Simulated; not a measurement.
Runs of the program on SnSeS. It takes space group P3m1 (No. 156, trigonal). The conventional cell has a = 3.760 Å, b = 3.760 Å, c = 6.364 Å, α = 90.00°, β = 90.00°, γ = 120.00°. Sn (site symmetry 3m) is surrounded by 3 S at 2.61 Å and 3 Se at 2.69 Å. Around Se (site symmetry 3m) lie 3 Sn at 2.69 Å. Around S (site symmetry 3m) lie 3 Sn at 2.61 Å. The cell comes from a database or a generator and needn't be the stable form of this composition.

```csv
screening (1/Å),gap on the mesh (eV),pressure (GPa),largest force (eV/Å)
0.6,1.24,0.7,0.05
0.2,1.74,-0.6,(b)
0.3,(a),-0.3,0.21
0.4,1.40,0.0,(c)
0.1,(d),-0.8,0.29
0.15,1.87,-0.8,0.28
```

Alike in all rows: task single point; level HSE06 form with a typed share of exact exchange; potentials or basis built-in PAW; no spin polarisation; cell as given; k mesh 4 × 4 × 2; cutoff (eV) 420; smearing fermi-dirac 0.05 eV; the mesh is coarse, so values aren't converged.

Question: Fill in the values left out.

Answer: (a) 1.54; (b) 0.26; (c) 0.15; (d) 2.03.

Caveats: all runs use coarse meshes; spin-orbit coupling is left out, which moves the levels of the heavy elements; the PAW data sets come from PBE, with cores solved anew for the run's functional, which leaves a small shift of forces and pressure; the thresholds are loose for stress.

A k mesh can miss the band edges, and the runs leave out spin-orbit coupling on Se, Sn.

Run times: 6 timed runs behind this (inputs of 3 atoms) took 14 to 16 s of wall time each (median 15 s), on 2 threads of Intel Xeon 6975P-C (Granite Rapids). Launch command: `dft run input.yaml --threads 2 --pin off --max-ram 5632MiB --backend cpu --events-out ev --progress --plain --runs-dir out`. The hosts were shared, and the program was a development build.
